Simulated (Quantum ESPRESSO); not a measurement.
# TePb (Fm-3m): modes at Γ and the response to a field

Which modes does TePb (Fm-3m) have at the zone centre?

Program: Quantum ESPRESSO 7.5. Level of theory: DFT PBE, scalar-relativistic, plane waves, GBRV ultrasoft pseudopotentials. Results are calculated unless marked as measured.

**Measured values to reproduce.**

“Correlated local dipoles in PbTe” (2017, arxiv:1709.02863) reports for PbTe, rocksalt, by single-crystal x-ray diffraction (melt-grown single-crystal fragment, about 42 um across, 125 K): lattice constant a (cubic lattice constant a at 125 K) 6.4397 ± 0.0001 Å.

For PbTe, rock salt (bulk crystal, 300 K), “Lattice Properties of PbX (X = S, Se, Te): Experimental Studies and ab initio Calculations Including Spin-Orbit Effects” (2008, arxiv:0808.3152) quotes earlier work: infrared mode (TO at Gamma) 32 cm⁻¹ [soft, strongly temperature-dependent mode (18 cm-1 at 5 K); room-temperature value not …].

**1. The starting structure**

It takes space group Fm-3m (No. 225, cubic). The conventional cell has a = 6.462 Å, b = 6.462 Å, c = 6.462 Å, α = 90.00°, β = 90.00°, γ = 90.00°. Nearest to Te lie 6 Pb at 3.23 Å. Nearest to Pb lie 6 Te at 3.23 Å. Farther neighbours and most contacts between anions are not listed.

Coordinates:

```cif
data_structure
_symmetry_space_group_name_H-M 'Fm-3m'
_symmetry_Int_Tables_number 225
_cell_length_a 6.4620
_cell_length_b 6.4620
_cell_length_c 6.4620
_cell_angle_alpha 90.000
_cell_angle_beta 90.000
_cell_angle_gamma 90.000
_cell_volume 269.84
loop_
_atom_site_label
_atom_site_type_symbol
_atom_site_symmetry_multiplicity
_atom_site_Wyckoff_symbol
_atom_site_fract_x
_atom_site_fract_y
_atom_site_fract_z
_atom_site_occupancy
Te1 Te 4 b 0.00000 0.50000 0.00000 1
Pb1 Pb 4 a 0.00000 0.00000 0.00000 1
```

**2. A first look**

Before anything dear is run, a loose run with smearing shows whether this is a metal and how far the cell is from rest.

probe.in

```
&CONTROL
  calculation = 'scf'
  prefix      = 'x'
  outdir      = './tmp'
  pseudo_dir  = './pseudo'
  tprnfor     = .true.
  tstress     = .true.
  verbosity   = 'high'
/
&SYSTEM
  ibrav       = 0
  nat         = 2
  ntyp        = 2
  ecutwfc     = 50.0
  ecutrho     = 400.0
  occupations = 'smearing'
  smearing    = 'gaussian'
  degauss     = 0.01
/
&ELECTRONS
  conv_thr         = 1.0d-07
  mixing_beta      = 0.7
  electron_maxstep = 100
/
ATOMIC_SPECIES
 Te    127.6000  Te.upf
 Pb    207.2000  Pb.upf
CELL_PARAMETERS angstrom
    -3.231000000    0.000000000    3.231000000
     0.000000000    3.231000000    3.231000000
    -3.231000000    3.231000000    0.000000000
ATOMIC_POSITIONS crystal
 Te     0.500000000   0.500000000   0.500000000
 Pb     0.000000000   0.000000000   0.000000000
K_POINTS automatic
 6 6 6 0 0 0
```

Run with:

```
OMP_NUM_THREADS=1 mpirun -n 4 pw.x -nk 4 -in probe.in > probe.out
```

Log:

```text
[banners, grids, parts of the stress and lines that vanish by symmetry left out]
Program PWSCF v.7.5
     Message from routine setup:
     using ibrav=0 with symmetry is DISCOURAGED, use correct ibrav instead
[...]
kinetic-energy cutoff     =      50.0000  Ry
     charge density cutoff     =     400.0000  Ry
     scf convergence threshold =      1.0E-07
[...]
Exchange-correlation= SLA  PW   PBE  PBE
                           (   1   4   3   4   0   0   0)
[...]
48 Sym. Ops., with inversion, found
[...]
(     0          1          0      )
                  (     0          0          1      )
[...]
(  0.0000000  1.0000000  0.0000000 )
                  ( -0.0000000 -0.0000000  1.0000000 )
[...]
(     1          0         -1      )
                  (     0          0         -1      )
[...]
( -0.0000000 -1.0000000 -0.0000000 )
[...]
(     0          1         -1      )
                  (     0          1          0      )
[...]
( -1.0000000  0.0000000  0.0000000 )
                  (  0.0000000  1.0000000 -0.0000000 )
[...]
number of k points=    16  Gaussian smearing, width (Ry)=  0.0100
[...]
End of self-consistent calculation
[...]
the Fermi energy is     7.8321 ev
!    total energy              =    -190.71543551 Ry
[...]
convergence has been achieved in   7 iterations
[...]
atom    1 type  1   force =    -0.00000000   -0.00000000   -0.00000000
     atom    2 type  2   force =     0.00000000    0.00000000    0.00000000
[...]
Total force =     0.000000     Total SCF correction =     0.000000
[...]
total   stress  (Ry/bohr**3)                   (kbar)     P=       19.94
[...]
XML data file, charge density, pseudopotentials, collected wavefunctions

   JOB DONE.
```

Run time: 5.1 s. Hardware: 4 MPI ranks of Arm Neoverse V2, shared host.

Read from the output:

- volume per atom: 33.73 Å³
- pressure: 1.994 GPa
- gap on the k-mesh: 0.7052 eV

A gap of 0.71 eV opens on this mesh, so the crystal is taken as an insulator; the start stands at 2.0 GPa.

**3. Relaxation**

The relaxation runs at a cutoff a fifth above that of the response, since stress converges more slowly with the basis than frequencies do. Forces and stress are brought to rest with tight thresholds.

relax.in

```
&CONTROL
  calculation   = 'vc-relax'
  prefix        = 'x'
  outdir        = './tmp'
  pseudo_dir    = './pseudo'
  tprnfor       = .true.
  tstress       = .true.
  forc_conv_thr = 2.0d-05
  etot_conv_thr = 1.0d-07
  nstep         = 40
/
&SYSTEM
  ibrav       = 0
  nat         = 2
  ntyp        = 2
  ecutwfc     = 60
  ecutrho     = 480.0
  occupations = 'fixed'
  nbnd        = 12
/
&ELECTRONS
  conv_thr         = 1.0d-11
  mixing_beta      = 0.7
  electron_maxstep = 100
/
&IONS
/
&CELL
  press_conv_thr = 0.2
/
ATOMIC_SPECIES
 Te    127.6000  Te.upf
 Pb    207.2000  Pb.upf
CELL_PARAMETERS angstrom
    -3.231000000    0.000000000    3.231000000
     0.000000000    3.231000000    3.231000000
    -3.231000000    3.231000000    0.000000000
ATOMIC_POSITIONS crystal
 Te     0.500000000   0.500000000   0.500000000
 Pb     0.000000000   0.000000000   0.000000000
K_POINTS automatic
 8 8 8 0 0 0
```

Run with:

```
OMP_NUM_THREADS=1 mpirun -n 4 pw.x -nk 4 -in relax.in > relax.out
```

Log:

```text
[banners, grids, parts of the stress and lines that vanish by symmetry left out]
[banner, memory and clock lines left out]
Program PWSCF v.7.5

[...]
kinetic-energy cutoff     =      60.0000  Ry
     charge density cutoff     =     480.0000  Ry
     scf convergence threshold =      1.0E-11
[...]
energy convergence thresh.=      1.0E-07
     force convergence thresh. =      2.0E-05
     press convergence thresh. =      2.0E-01
     Exchange-correlation= SLA  PW   PBE  PBE
                           (   1   4   3   4   0   0   0)
[...]
48 Sym. Ops., with inversion, found
[...]
number of k points=    29
[...]
End of self-consistent calculation
[...]
highest occupied, lowest unoccupied level (ev):     7.4800    8.1854
!    total energy              =    -190.71544390 Ry
[...]
convergence has been achieved in  12 iterations
[...]
atom    1 type  1   force =    -0.00000000   -0.00000000    0.00000000
     atom    2 type  2   force =     0.00000000   -0.00000000    0.00000000
     Total force =     0.000000     Total SCF correction =     0.000000
[...]
total   stress  (Ry/bohr**3)                   (kbar)     P=       19.86
[...]
number of bfgs steps    =   0
[...]
CELL_PARAMETERS (angstrom)
[...]
ATOMIC_POSITIONS (crystal)
Te               0.5000000000        0.5000000000        0.5000000000
Pb               0.0000000000        0.0000000000       -0.0000000000
[...]
New effective cutoffs (rho, wfc):  476.50   59.59
[...]
End of self-consistent calculation
[...]
highest occupied, lowest unoccupied level (ev):     7.3285    8.0564
!    total energy              =    -190.71599419 Ry
[...]
convergence has been achieved in   9 iterations
[...]
atom    1 type  1   force =     0.00000000    0.00000000    0.00000000
     atom    2 type  2   force =     0.00000000    0.00000000   -0.00000000
     Total force =     0.000000     Total SCF correction =     0.000000
[...]
total   stress  (Ry/bohr**3)                   (kbar)     P=       15.18
[...]
number of bfgs steps    =   1
[...]
CELL_PARAMETERS (angstrom)
[...]
ATOMIC_POSITIONS (crystal)
Te               0.5000000000        0.5000000000        0.5000000000
Pb              -0.0000000000        0.0000000000        0.0000000000
[...]
New effective cutoffs (rho, wfc):  472.99   59.16
[...]
End of self-consistent calculation
[...]
highest occupied, lowest unoccupied level (ev):     7.1647    7.9164
!    total energy              =    -190.71643665 Ry
[...]
convergence has been achieved in  10 iterations
[...]
atom    1 type  1   force =    -0.00000000   -0.00000000    0.00000000
     atom    2 type  2   force =    -0.00000000    0.00000000    0.00000000
     Total force =     0.000000     Total SCF correction =     0.000000
[...]
total   stress  (Ry/bohr**3)                   (kbar)     P=       10.27
[...]
number of bfgs steps    =   2
[...]
CELL_PARAMETERS (angstrom)
[...]
ATOMIC_POSITIONS (crystal)
[...]
New effective cutoffs (rho, wfc):  467.80   58.51
[...]
End of self-consistent calculation
[...]
highest occupied, lowest unoccupied level (ev):     6.9245    7.7101
!    total energy              =    -190.71679405 Ry
[...]
convergence has been achieved in  10 iterations
[...]
atom    1 type  1   force =    -0.00000000    0.00000000    0.00000000
     atom    2 type  2   force =    -0.00000000   -0.00000000    0.00000000
     Total force =     0.000000     Total SCF correction =     0.000000
[...]
total   stress  (Ry/bohr**3)                   (kbar)     P=        3.38
[...]
number of bfgs steps    =   3
[...]
CELL_PARAMETERS (angstrom)
[...]
ATOMIC_POSITIONS (crystal)
[...]
New effective cutoffs (rho, wfc):  465.24   58.19
[...]
End of self-consistent calculation
[...]
highest occupied, lowest unoccupied level (ev):     6.8070    7.6088
!    total energy              =    -190.71684054 Ry
[...]
convergence has been achieved in   9 iterations
[...]
atom    1 type  1   force =    -0.00000000   -0.00000000   -0.00000000
     atom    2 type  2   force =     0.00000000    0.00000000    0.00000000
     Total force =     0.000000     Total SCF correction =     0.000000
[...]
total   stress  (Ry/bohr**3)                   (kbar)     P=        0.14
[...]
number of bfgs steps    =   4
[...]
CELL_PARAMETERS (angstrom)
[...]
ATOMIC_POSITIONS (crystal)
[...]
New effective cutoffs (rho, wfc):  465.13   58.17
[...]
End of self-consistent calculation
[...]
highest occupied, lowest unoccupied level (ev):     6.8018    7.6043
!    total energy              =    -190.71684063 Ry
[...]
convergence has been achieved in   8 iterations
[...]
atom    1 type  1   force =     0.00000000    0.00000000    0.00000000
     atom    2 type  2   force =     0.00000000    0.00000000    0.00000000
     Total force =     0.000000     Total SCF correction =     0.000000
[...]
total   stress  (Ry/bohr**3)                   (kbar)     P=        0.00
[...]
bfgs converged in   6 scf cycles and   5 bfgs steps
[...]
End of BFGS Geometry Optimization
     Final enthalpy           =    -190.7168406286 Ry
     File ./tmp/x.bfgs deleted, as requested
[...]
CELL_PARAMETERS (angstrom)
[...]
ATOMIC_POSITIONS (crystal)
Te               0.5000000000        0.5000000000        0.5000000000
Pb              -0.0000000000        0.0000000000       -0.0000000000
[...]
Final scf calculation at the relaxed structure.
[...]
kinetic-energy cutoff     =      60.0000  Ry
     charge density cutoff     =     480.0000  Ry
     scf convergence threshold =      1.0E-13
[...]
press convergence thresh. =      2.0E-01
     Exchange-correlation= SLA  PW   PBE  PBE
                           (   1   4   3   4   0   0   0)
[...]
48 Sym. Ops., with inversion, found
[...]
number of k points=    29
[...]
c_bands:  1 eigenvalues not converged
[...]
End of self-consistent calculation
[...]
highest occupied, lowest unoccupied level (ev):     6.8018    7.6043
!    total energy              =    -190.71685475 Ry
[...]
convergence has been achieved in  16 iterations
[...]
atom    1 type  1   force =    -0.00000000    0.00000000   -0.00000000
     atom    2 type  2   force =    -0.00000000   -0.00000000   -0.00000000
     Total force =     0.000000     Total SCF correction =     0.000000
[...]
total   stress  (Ry/bohr**3)                   (kbar)     P=       -0.07
[...]
XML data file, charge density, pseudopotentials, collected wavefunctions
```

Elapsed: 78 s, on 4 MPI ranks; 5.2 min of CPU time.

Step by step:

| step | energy less that of the first step (eV) | largest force (eV/Å) | pressure (GPa) | volume (Å³) |
| --- | --- | --- | --- | --- |
| 1 | 0.0000 | 0.0000 | 1.99 | 67.46 |
| 2 | -0.0075 | 0.0000 | 1.52 | 68.14 |
| 3 | -0.0135 | 0.0000 | 1.03 | 68.90 |
| 4 | -0.0184 | 0.0000 | 0.34 | 70.05 |
| 5 | -0.0190 | 0.0000 | 0.01 | 70.63 |
| 6 | -0.0190 | 0.0000 | 0.00 | 70.66 |
| 7 | -0.0192 | 0.0000 | -0.01 | 70.66 |

| conventional cell, symmetrised | before | after | change |
| --- | --- | --- | --- |
| a (Å) | 6.462 | 6.563 | +1.6 % |
| b (Å) | 6.462 | 6.563 | +1.6 % |
| c (Å) | 6.462 | 6.563 | +1.6 % |
| volume (Å³/atom) | 33.73 | 35.33 | +4.7 % |

Final coordinates:

```
CELL_PARAMETERS angstrom
-3.28128 0.00000 3.28128
0.00000 3.28128 3.28128
-3.28128 3.28128 0.00000
ATOMIC_POSITIONS crystal
Te 0.50000 0.50000 0.50000
Pb 0.00000 0.00000 0.00000
```

The last row of the table of steps is pw.x's closing run on a basis chosen anew for the final cell, so its energy can jump.

Read from the output:

```yaml
volume_per_atom: 35.33 Å³
pressure: -0.007000 GPa
gap_on_the_k_mesh: 0.8025 eV
```

The volume changes by +4.7 % from the cell with which this run began.

**4. Self-consistent run for the response**

The response is built on this ground state, so it is converged far tighter than an energy would need. With a gap, occupations are fixed, which also allows the response to an electric field.

scf.in

```
&CONTROL
  calculation = 'scf'
  prefix      = 'x'
  outdir      = './tmp'
  pseudo_dir  = './pseudo'
  tprnfor     = .true.
  tstress     = .true.
/
&SYSTEM
  ibrav       = 0
  nat         = 2
  ntyp        = 2
  ecutwfc     = 50.0
  ecutrho     = 400.0
  occupations = 'fixed'
  nbnd        = 12
/
&ELECTRONS
  conv_thr         = 1.0d-12
  mixing_beta      = 0.7
  electron_maxstep = 100
/
ATOMIC_SPECIES
 Te    127.6000  Te.upf
 Pb    207.2000  Pb.upf
CELL_PARAMETERS angstrom
    -3.281283288    0.000000000    3.281283288
     0.000000000    3.281283288    3.281283288
    -3.281283288    3.281283288    0.000000000
ATOMIC_POSITIONS crystal
 Te     0.500000000   0.500000000   0.500000000
 Pb     0.000000000   0.000000000   0.000000000
K_POINTS automatic
 8 8 8 0 0 0
```

Run with:

```
OMP_NUM_THREADS=1 mpirun -n 4 pw.x -nk 4 -in scf.in > scf.out
```

Log:

```text
[banners, grids, parts of the stress and lines that vanish by symmetry left out]
[banner, memory and clock lines left out]
Program PWSCF v.7.5

[...]
kinetic-energy cutoff     =      50.0000  Ry
     charge density cutoff     =     400.0000  Ry
     scf convergence threshold =      1.0E-12
[...]
Exchange-correlation= SLA  PW   PBE  PBE
                           (   1   4   3   4   0   0   0)
[...]
48 Sym. Ops., with inversion, found
[...]
number of k points=    29
[...]
c_bands:  1 eigenvalues not converged
     c_bands:  2 eigenvalues not converged
     c_bands:  1 eigenvalues not converged
[...]
End of self-consistent calculation
[...]
highest occupied, lowest unoccupied level (ev):     6.8018    7.6043
!    total energy              =    -190.71678515 Ry
[...]
convergence has been achieved in  17 iterations
[...]
atom    1 type  1   force =    -0.00000000    0.00000000   -0.00000000
     atom    2 type  2   force =     0.00000000    0.00000000   -0.00000000
     Total force =     0.000000     Total SCF correction =     0.000000
[...]
total   stress  (Ry/bohr**3)                   (kbar)     P=       -0.18
[...]
XML data file, charge density, pseudopotentials, collected wavefunctions
```

It took 14 s on 4 MPI ranks; 54 s of CPU time.

Numbers from this step:

| Quantity | Value |
| --- | --- |
| pressure | -0.018 GPa |

The cell stands at -0.018 GPa, close enough for phonons.

[end of part 1 of 5]

[Host names and launcher messages were left out of these logs when they were recorded.]

[Logs are printed without paths, hosts, clocks, repeated set-up lines and the standing remarks that a program may print on its own settings, such as how far it seeks lower states.]

[Hosts, paths, dates, database ids (printed as entryN), source tags and the programs' standing remarks are cut or masked in the printed files.]
